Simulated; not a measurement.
**ScCd: what changed settings do**

The reference input for the program (plane-wave DFT with PAW):

```yaml
crystal:
  lattice:
    - [3.52625559, 0.0, 0.0]
    - [0.0, 3.52625559, 0.0]
    - [0.0, 0.0, 3.52625559]
  atoms:
    - { symbol: Sc, position: [0.5, 0.5, 0.5] }
    - { symbol: Cd, position: [0.0, 0.0, 0.0] }
basis:
  ecutwfc: 420
kpoints:
  mp_grid: { grid: [4, 4, 4] }
hamiltonian:
  xc: pbe
scf:
  occupations: { method: gaussian, width: 0.1 }
output:
  forces: true
  stress: true
  eigenvalues: true
```

Command:

```bash
dft run input.yaml --threads 1 --pin off --max-ram 1331MiB --backend cpu --events-out ev --progress --plain --runs-dir out
```

The run converges in 6 SCF iterations on 10 irreducible k-points: pressure 1.10 GPa, no gap.

Settings here are deliberately varied, not converged. Each trial's input is given as a difference from the reference's; energies are extrapolated to zero smearing where there is one, and pressure is positive in compression. Charged cells sit in a uniform background, and their pressures hang on that convention.

Trial 1:

```diff
 basis:
+  precision: f64
 hamiltonian:
-  xc: pbe
+  xc: lda
+  hubbard: { sites: [{ species: Cd, l: d, u: 7.4, j: 0.43 }] }
 output:
-  forces: true
-  stress: true
+  forces: false
+  stress: false
```

The run converges in 7 SCF iterations on 10 irreducible k-points: no gap. It warns that the count of filled bands differs between k-points. Under a U the state reached may not be the lowest.

Trial 2:

```diff
 kpoints:
-  mp_grid: { grid: [4, 4, 4] }
+  mp_grid: { kspacing: 0.35 }
 hamiltonian:
-  xc: pbe
+  xc: lda
+  dispersion: d3bj
 scf:
+  max_iter: 300
```

The run converges in 6 SCF iterations on 20 irreducible k-points: pressure -8.69 GPa, no gap. It warns that the dispersion damping is borrowed from another functional.

Trial 3 (one atom moved):

```diff
 crystal:
   atoms:
-    - { symbol: Cd, position: [0.0, 0.0, 0.0] }
+    - { symbol: Cd, position: [0.0, 0.0567173862, 0.0] }
+total_charge: -0.1
-basis:
-  ecutwfc: 420
+basis: {}
 kpoints:
-  mp_grid: { grid: [4, 4, 4] }
+  mp_grid: { kspacing: 0.91 }
 scf:
-  occupations: { method: gaussian, width: 0.1 }
+  occupations: { method: cold, width: 0.085 }
+  mixing: { algorithm: msr1, beta: 0.03, globalisation: backtrack }
+  initial_density: { chi_scale: 0, normalization: atom }
+  max_iter: 60
```

The program refuses the input:

```text
Error: inconsistent input (scf.mixing.globalisation, scf.mixing.algorithm): a globalisation arm cannot compose with algorithm: msr1 — msr1 already controls and certifies its own steps through its trust region, and a second step-length controller rescaling those steps invalidates its predictive record …
```

Next try, with these keys changed back:

```diff
 scf:
-  mixing: { algorithm: msr1, beta: 0.03, globalisation: backtrack }
-  initial_density: { chi_scale: 0, normalization: atom }
```

The run converges in 8 SCF iterations on 6 irreducible k-points: pressure -0.52 GPa (with the neutralising background of the charged cell), largest force 0.352 eV/Å, no gap.

Trial 4 (volume scaled):

```diff
 crystal:
   lattice:
-    - [3.52625559, 0.0, 0.0]
-    - [0.0, 3.52625559, 0.0]
-    - [0.0, 0.0, 3.52625559]
+    - [3.5611712824, 0.0, 0.0]
+    - [0.0, 3.5611712824, 0.0]
+    - [0.0, 0.0, 3.5611712824]
 hamiltonian:
-  xc: pbe
+  xc: blyp
```

The run converges in 7 SCF iterations on 10 irreducible k-points: pressure 1.40 GPa, no gap.

Trial 5:

```diff
 basis:
-  ecutwfc: 420
+  ecutwfc: 160
 kpoints:
-  mp_grid: { grid: [4, 4, 4] }
+  mp_grid: { grid: [2, 2, 2] }
 scf:
+  eigensolver: { kind: davidson }
+  max_iter: 75
```

The run converges in 13 SCF iterations on 4 irreducible k-points: energy 36.59 eV per atom above the reference, pressure 1.86 GPa (unreliable at so low a cutoff), no gap. It warns that the cutoff lies under the recommended one, 420 eV for these potentials.

Trial 6 (volume scaled):

```diff
 crystal:
   lattice:
-    - [3.52625559, 0.0, 0.0]
-    - [0.0, 3.52625559, 0.0]
-    - [0.0, 0.0, 3.52625559]
+    - [3.5954154147, 0.0, 0.0]
+    - [0.0, 3.5954154147, 0.0]
+    - [0.0, 0.0, 3.5954154147]
 basis:
-  ecutwfc: 420
+  ecutwfc: 350
 kpoints:
-  mp_grid: { grid: [4, 4, 4] }
+  mp_grid: { grid: [5, 2, 2] }
 scf:
+  lower_state_search: "off"
+  n_extra_bands: 3
+  max_iter: 60
 output:
+  optics: { e_range: [0, 10], sigma: 0.2 }
```

The run converges in 9 SCF iterations on 9 irreducible k-points: energy 190 meV per atom below the reference, pressure -3.62 GPa, no gap. It warns that the cutoff lies under the recommended one, 420 eV for these potentials; that optics were asked on partly filled bands; that the mesh lowers the symmetry.

Wall time of the runs with 2 atoms in the input, where recorded: PBE single point (4 runs), 1.3 to 32 s each; BLYP single point, 2 s; LDA+D3(BJ) single point, 2.6 s; LDA+U single point, 3 s. They ran on one thread (processor not recorded). This isn't a like-for-like benchmark. The program was a development build.
